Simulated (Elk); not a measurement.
**Core levels of Cu₃Pd**

```
CELL_PARAMETERS angstrom
3.69700 0.00000 0.00000
0.00000 3.69700 0.00000
0.00000 0.00000 3.65900
ATOMIC_POSITIONS crystal
Cu 0.00000 0.50000 0.50000
Cu 0.50000 0.00000 0.50000
Cu 0.50000 0.50000 0.00000
Pd 0.00000 0.00000 0.00000
```

Atom numbers follow the list: Cu1, Cu2, Cu3, Pd4.

The geometry is COD entry 1525112, unchecked; take it as a test cell.

Spin polarisation is left out, and whether a magnetic state lies lower isn't shown here.

These are results of DFT, PBE, all-electron APW+lo, Dirac cores, scalar-relativistic bands in Elk 11.2.3 with local patches, not measurements.

Settings: a Γ-centred 9×9×9 k mesh, Fermi–Dirac smearing of 0.0816 eV, R·Kmax = 8 on the mean sphere radius, lmax = 10, no spin polarisation; no run of a second program bears this one out, and levels, gaps and moments can depend on Elk's basis and start.

Levels are Kohn–Sham eigenvalues in eV below the Fermi level. Cores are solved by the Dirac equation on point nuclei, without Breit or QED terms; the bands are scalar-relativistic. These are initial-state values: measured binding energies are usually larger (except deep s levels of the heaviest atoms), while splittings and shifts carry over better.

Cu1 (sphere radius 2.17 bohr, 27.75 e inside): 1s 8846.5, 2s 1059.96, 2p1/2 928.22, 2p3/2 907.72, 3s 112.17
Cu3 (sphere radius 2.17 bohr, 27.75 e inside): 1s 8846.6, 2s 1059.98, 2p1/2 928.23, 2p3/2 907.74, 3s 112.18
Pd4 (sphere radius 2.35 bohr, 44.52 e inside): 1s 24152.3, 2s 3524.9, 2p1/2 3269.4, 2p3/2 3110.0, 3s 634.86, 3p1/2 534.05, 3p3/2 506.27, 3d3/2 327.84, 3d5/2 322.30

What are the spin–orbit splittings of the core shells of Cu1?

2p 20.5 eV.

Timing: the Elk run behind this (4 atoms in its input) took 5.6 min on one thread of Arm Neoverse N1. Launch command: `OMP_NUM_THREADS=1 elk`. The host was shared with other jobs.
